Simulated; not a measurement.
# YS (Fm-3m): settings compared

One crystal, YS, is run at these levels: RPBE, PBEsol; tasks: phonons, band structure.

Program: an electronic-structure code. These are calculated values, not measurements. Logs are shortened: lines on timing, memory, paths and dates and some standing lists are left out, and cuts for length are marked.

### Step 1. Starting point

It takes space group Fm-3m (No. 225, cubic). The conventional cell has a = 5.487 Å, b = 5.487 Å, c = 5.487 Å, α = 90.00°, β = 90.00°, γ = 90.00°. Around Y (site symmetry m-3m) lie 6 S at 2.74 Å. S (site symmetry m-3m) is surrounded by 6 Y at 2.74 Å.

### Step 2. Phonons, RPBE

input.yaml

```yaml
crystal:
  lattice:
    - [0.0, 2.74365, 2.74365]
    - [2.74365, 0.0, 2.74365]
    - [2.74365, 2.74365, 0.0]
  atoms:
    - { symbol: "Y", position: [0.5, 0.5, 0.5] }
    - { symbol: S, position: [0.0, 0.0, 0.0] }
kpoints:
  mp_grid: { grid: [6, 6, 6] }
scf:
  occupations: { method: gaussian, width: 0.01 }
hamiltonian:
  xc: rpbe
  pseudopotentials: { kind: all_electron, lapw: { basis_error: 0.001 } }
output: {}
phonons:
  method: fd
  supercell: [1, 1, 1]
```

Potentials or basis: all-electron LAPW, scalar-relativistic.

Launch:

```sh
$ dft run input.yaml --threads 1 --pin off --max-ram 3072MiB --backend cpu --events-out ev --progress --plain --runs-dir out
```

Log:

```text
Warning: RAYON_NUM_THREADS=1 ignored (pool sized by the plan → 1); use --threads N
LAPW: plane waves up to 7.301 Å⁻¹, error target 1.0e-3 eV per atom; small_component_spin mean_spin; S in spheres of 1.210 Å, 14 of its electrons in bands, Dirac shells []; Y in spheres of 1.451 Å, 27 of its electrons in bands, Dirac shells [] (how accurate: hamiltonian.pseudopotentials.lapw.basis_error, Limitations)
Engine: dft, aarch64-unknown-linux-gnu
Pseudopotentials: kind: all_electron
Pseudopotential: Y, LAPW, valence charge 27, lapw/all_electron/scalar/gaussian/Y, Koelling and Harmon's equation, gaussian nucleus
Pseudopotential: S, LAPW, valence charge 14, lapw/all_electron/scalar/gaussian/S, Koelling and Harmon's equation, gaussian nucleus
Functional definition: RPBE
  parameter kappa = 0.804
  parameter beta = 0.06672455060314922
  exchange = rpbe_x(kappa = kappa, mu = beta*pi^2/3)
  correlation = pbe_c(beta = beta)
Crystal: 2 atoms, lattice volume = 41.306 Å³
Basis set: ecut = 203.06190227044095 eV, 283 PW (Γ), exchange–correlation at level 2
Bands: 25, of which v1, the nominal top of the filled ones, is band 21 counted from 1 (20 counted from 0)
Symmetry: 48 space group operations
k-points: 16 of 216
Non-local potential: Y, projectors of the file, none
Non-local potential: S, projectors of the file, none
Initial density: superposition of atomic densities (chi_scale 0.1, normalization cell, long waves kept (reshape's long-wave potential 0.00 eV rms))
Initial wavefunctions: plane waves of lowest kinetic energy (no species holds an atomic orbital)
Functional: x = rpbe, c = pbe(β = 0.06672455060314922)
iter 1 solved again at ethr=1.59e-3 eV; its pass at ethr=1.00e-1 eV (dr2=6.52e-1 eV) is discarded
SCF iter   1: F=—  HF=-102996.364689 eV  |F-HF|=—  |Δ(HF+E_count)|=         —  Δρ=2.83e-2  dr2=6.53e-1  ethr=1.59e-3  ⟨swp⟩=2.1  Hψ=2529  notcnv=0
preconditioner: auto → none  [insulator: Δε(μ)=0.283 eV  Ē_g=9.932 eV  σ=0.010 eV  W_gap=0.75  n_scr=14 (ndim 8)  ℏωp=17.3 eV  f_vac=0.000  D(μ)=3.33/eV (n_scr^D=50)  ε∞_Penn≈4.0]
iter 2 solved again at ethr=1.90e-5 eV; its pass at ethr=1.59e-3 eV (dr2=7.80e-3 eV) is discarded
SCF iter   2: F=—  HF=-102996.182151 eV  |F-HF|=—  |Δ(HF+E_count)|=   1.83e-1  Δρ=5.61e-3  dr2=7.82e-3  ethr=1.90e-5  ⟨swp⟩=2.5  Hψ=2194  notcnv=0
SCF iter   3: F=—  HF=-102996.170897 eV  |F-HF|=—  |Δ(HF+E_count)|=         —  Δρ=3.76e-3  dr2=8.41e-3  ethr=1.90e-5  ⟨swp⟩=3.0  Hψ=1369  notcnv=0
the basis was enlarged: its passes take 331.1 KiB over the memory plan, 1 of 1 planned eigensolver slots
[... 64 lines left out ...]
SCF iter   1: F=—  HF=-102996.173657 eV  |F-HF|=—  |Δ(HF+E_count)|=         —  Δρ=2.22e-5  dr2=2.98e-7  ethr=5.52e-9  ⟨swp⟩=6.5  Hψ=7127  notcnv=0
iter 2 solved again at ethr=2.53e-11 eV; its pass at ethr=7.26e-10 eV (dr2=1.04e-8 eV) is discarded
SCF iter   2: F=—  HF=-102996.173664 eV  |F-HF|=—  |Δ(HF+E_count)|=   6.10e-6  Δρ=5.91e-6  dr2=1.04e-8  ethr=2.53e-11  ⟨swp⟩=2.2  Hψ=3918  notcnv=0
SCF iter   3: F=—  HF=-102996.173664 eV  |F-HF|=—  |Δ(HF+E_count)|=   6.16e-9  Δρ=2.57e-6  dr2=2.20e-9  ethr=2.53e-11  ⟨swp⟩=2.0  Hψ=2270  notcnv=0
SCF iter   4: F=—  HF=-102996.173664 eV  |F-HF|=—  |Δ(HF+E_count)|=   2.11e-9  Δρ=2.50e-7  dr2=2.46e-11  ethr=5.35e-12  ⟨swp⟩=2.7  Hψ=2293  notcnv=0
SCF iter   5: F=-102996.173664 eV  HF=-102996.173664 eV  |F-HF|=7.28e-11  |Δ(HF+E_count)|=  4.37e-11  Δρ=8.21e-8  dr2=2.30e-12  ethr=4.64e-12 (applied; sched 1.00e-12)  ⟨swp⟩=2.0  Hψ=2270  notcnv=0
SCF 7 converged in 5 iterations: F = -102996.173664 eV  dr2 = 2.30e-12
the harmonic batch is taken at displacements of 0.000625 Å and a dr2 threshold of 3.9e-12 eV from here on, in place of 0.00125 Å and 1.6e-11 eV, a step that its levels, its solves or its constants may not bear out (scf.occupations.method, Limitations); of what is allowed (1 % of a squared frequency or a pattern's product, and what the solves leave) the two part by 0.02
SCF converged after 9 iterations
Free energy (F): -102996.173665 eV
Harris-Foulkes:  -102996.173665 eV  (|F-HF|=5.82e-11)
Internal energy: -102996.173499 eV  (E = F + TS)
E sigma→0 (E₀):  -102996.173582 eV
Entropy (-TS):   -0.000166 eV (-0.083 meV/atom)
Fermi energy:    14.239330 eV
--- Per-component energies (eV) ---
  E_band       = -4189.110368
  E_kinetic    = 105927.399937
  E_xc         = -3696.780729
  E_electrostatic = -205226.792707  (all electrons and nuclei)
  E_smearing   = -0.000166  (= −TS)
  E_closure    = 0.000000  (closes the sum)
  E_atoms      = -102984.187970  (free atoms, spherical and without spin; not in F)
  Σ components = -102996.173665   (vs F -102996.173665, Δ=0.00e0)
  Basis errors (estimates in eV, not in F): energy 3.5e-4 per atom: plane waves 3.0e-4 (1.7e-4 summed), levels above the bands 0.0e0, relativity 1.4e-7, radial functions 4.2e-5, core shells 7.4e-7; eigenvalues (radial functions only) 8.5e-7; not estimated: angular momenta, meshes, grids; target (lapw.basis_error) 1.0e-3; muffin-tin radii S 1.210 Å, Y 1.451 Å
--- Forces (eV/Å), atoms counted from 1 ---
  atom   1  Y      0.00000000    -0.00000000     0.00000000
  atom   2  S     -0.00000000    -0.00000000     0.00000000
  max |Σ_I F_I| component: 8.05e-31 eV/Å
--- Band table (eV; the first three rows and the last of 16) ---
  k-point 0: bands = ["-267.7025", "-267.7025", "-267.7025", "-193.0850", "-137.6440", "-137.6440", "-137.6440", "-132.2456", "-132.2456", "-132.2427", "-132.2427", "-132.2427", "-29.2854", "-9.2231", "-9.2231", "-9.2231", "-1.0175", "10.6712", "10.6712", "10.6712", "13.9925", "13.9925", "13.9925", "14.8105", "14.8105"]
  k-point 1: bands = ["-267.7025", "-267.7025", "-267.7025", "-193.0850", "-137.6440", "-137.6440", "-137.6440", "-132.2456", "-132.2456", "-132.2427", "-132.2427", "-132.2427", "-29.2782", "-9.3380", "-9.2311", "-9.2311", "-0.7218", "9.4305", "10.0221", "10.0221", "14.2346", "14.5128", "14.5128", "15.9736", "15.9736"]
  k-point 2: bands = ["-267.7025", "-267.7025", "-267.7025", "-193.0850", "-137.6440", "-137.6440", "-137.6440", "-132.2456", "-132.2456", "-132.2427", "-132.2427", "-132.2427", "-29.2636", "-9.5541", "-9.2470", "-9.2470", "-0.0878", "7.7347", "9.1710", "9.1710", "14.9362", "15.8184", "15.8184", "18.1433", "18.3466"]
  k-point 15: bands = ["-267.7025", "-267.7025", "-267.7025", "-193.0850", "-137.6440", "-137.6440", "-137.6440", "-132.2456", "-132.2456", "-132.2427", "-132.2427", "-132.2427", "-29.2471", "-9.4885", "-9.3940", "-9.3694", "-0.2008", "8.6878", "8.9393", "9.2219", "13.5638", "16.4768", "16.7790", "17.7517", "17.9879"]
--- Phonons: 2 displaced members + reference (amplitude 0.000625 Å, Σ member SCF iterations 11) ---
  symmetry images taken by strict's conditions (phonons.symmetry_images: auto; settled by no image being taken that strict refuses)
  ASR residual: 9.528e-4 → 0.000e0 eV/Å²; symmetrization residual: 7.552e-4 eV/Å²
  largest component of a force at the reference: 1.2e-30 eV/Å
  ASR residual per site (eV/Å²): 9.53e-4 1.94e-4
  Γ frequencies (cm⁻¹): 0.00 0.00 0.00 298.04 298.04 298.04
  density of states and harmonic sums: on the 19×19×19 q-mesh, interpolated from the force constants of a 1×1×1 supercell (no non-analytic term)
  largest difference from the sums on the solved wave vectors: F 4.61e-1 eV, S 7.19e-4 and C_V 2.58e-4 eV/K
  zero-point energy: 0.074257 eV/cell   skipped modes (ω ≤ 0): 3   left out of the sums: 7.29e-5 of the cell's modes: C_V's classical limit lies that fraction below 3 k_B per atom; for a crystal, a wire or a layer, F and S can be off by more, and a phonons.interpolated_qmesh denser along its periods is the remedy for the sampling
```

phthermo.tsv:

```text
# format = dft-phthermo/1
# interpolated_qmesh = 19 19 19
# force_constants_supercell = 1 1 1
# non_analytic_term = not included (the non-analytic LO-TO correction is not applied to the interpolated dynamical matrix; polar crystals: no LO-TO splitting at GAMMA, and LO and other optical branches, acoustic branches and sound speeds, and with them the density of states and the thermodynamics, can be off between the wave vectors that the force constants were sampled on, most near GAMMA; a larger extent of the force constants narrows that region and is not shown to mend the acoustic slopes)
# zero_point_energy_ev = 7.4257431308e-2
# n_skipped_modes = 3
# share_of_modes_left_out = 7.2896923750e-5
# rigid_motions_known_by = geometry
# t_k	f_vib_ev	s_ev_per_k	c_v_ev_per_k
0.0000	7.4257431308e-2	0.0000000000e0	0.0000000000e0
10.0000	7.4257160142e-2	1.3753634018e-7	5.0755040774e-7
20.0000	7.4250565580e-2	1.5406465815e-6	5.4118592488e-6
30.0000	7.4214261138e-2	6.5730388750e-6	2.3324672503e-5
40.0000	7.4099435635e-2	1.7406246324e-5	5.5306377508e-5
50.0000	7.3847248284e-2	3.3874549828e-5	9.4414633915e-5
[... 93 lines left out ...]
990.0000	-6.6572533923e-1	1.1934855076e-3	5.1298589602e-4
1000.0000	-6.7768601723e-1	1.1986415886e-3	5.1306532869e-4
```

Wall time 42 s (1 thread of Arm Neoverse V1, shared host); peak memory 0.28 GiB.

Results:

* Free energy: -102996.1737 eV
* Band gap on the k mesh: none (metal or under the smearing width)
* Highest phonon frequency at Γ: 298 cm⁻¹

Levels at points of the mesh, in eV from the Fermi level:
```
             k point  band 17  band 18  band 19  band 20  band 21  band 22  band 23  band 24  band 25
  (0.00, 0.00, 0.00)   -15.26    -3.57    -3.57    -3.57    -0.25    -0.25    -0.25     0.57     0.57
 (0.00, 0.00, -0.50)   -13.97    -7.22    -5.39    -5.39     1.95     2.62     2.72     2.72     5.80
(0.00, -0.50, -0.50)   -14.64    -5.67    -4.27    -4.27    -2.40     1.81     3.23     3.73     3.73
```

Phonon frequencies in cm⁻¹ (negative: imaginary):
```
              q point        frequencies
(0.000, 0.000, 0.000)  0 0 0 298 298 298
```

Caveat: the k mesh is thin for a metal, which can move the energy by tens of meV per atom; a metal's response needs a denser mesh.

### Step 3. Band structure, PBEsol

input.yaml

```yaml
crystal:
  lattice:
    - [0.0, 2.74365, 2.74365]
    - [2.74365, 0.0, 2.74365]
    - [2.74365, 2.74365, 0.0]
  atoms:
    - { symbol: "Y", position: [0.5, 0.5, 0.5] }
    - { symbol: S, position: [0.0, 0.0, 0.0] }
kpoints:
  mp_grid: { grid: [8, 8, 8] }
  band_path:
    path:
      - [0.0, 0.0, 0.0]
      - [0.5, 0.0, 0.5]
      - [0.5, 0.25, 0.75]
      - [0.375, 0.375, 0.75]
      - [0.0, 0.0, 0.0]
      - [0.5, 0.5, 0.5]
      - [0.625, 0.25, 0.625]
      - [0.5, 0.25, 0.75]
    npoints: 8
scf:
  occupations: { method: fermi_dirac, width: 0.05 }
hamiltonian:
  xc: pbesol
  pseudopotentials: { kind: all_electron, lapw: { basis_error: 0.001 } }
output:
  forces: true
  stress: true
  eigenvalues: true
```

Potentials or basis: all-electron LAPW, scalar-relativistic.

Launch:

```sh
$ dft run input.yaml --threads 1 --pin off --max-ram 3072MiB --backend cpu --events-out ev --progress --plain --runs-dir out
```

Run time: 8.5 s. Hardware: 1 thread of Arm Neoverse V2, shared host; peak memory 0.26 GiB.

Results (log left out):

```
Free energy             : -102915.5412 eV
Pressure                : -1.4 GPa
Band gap along the path : none (metal or under the smearing width)
```

Levels at the corners of the path, in eV from the Fermi level:
```csv
point,band 19,band 20,band 21,band 22,band 23,band 24
Γ,-3.38,-3.38,-0.19,-0.19,-0.19,0.65
X,-4.09,-4.09,-2.36,1.91,3.19,3.85
W,-5.20,-5.20,0.85,0.85,2.79,3.43
K,-5.39,-4.70,-0.60,2.99,3.15,3.42
Γ,-3.38,-3.38,-0.19,-0.19,-0.19,0.65
L,-5.24,-5.24,2.00,2.72,2.81,2.81
U,-5.39,-4.70,-0.60,2.99,3.15,3.42
W,-5.20,-5.20,0.85,0.85,2.79,3.43
```
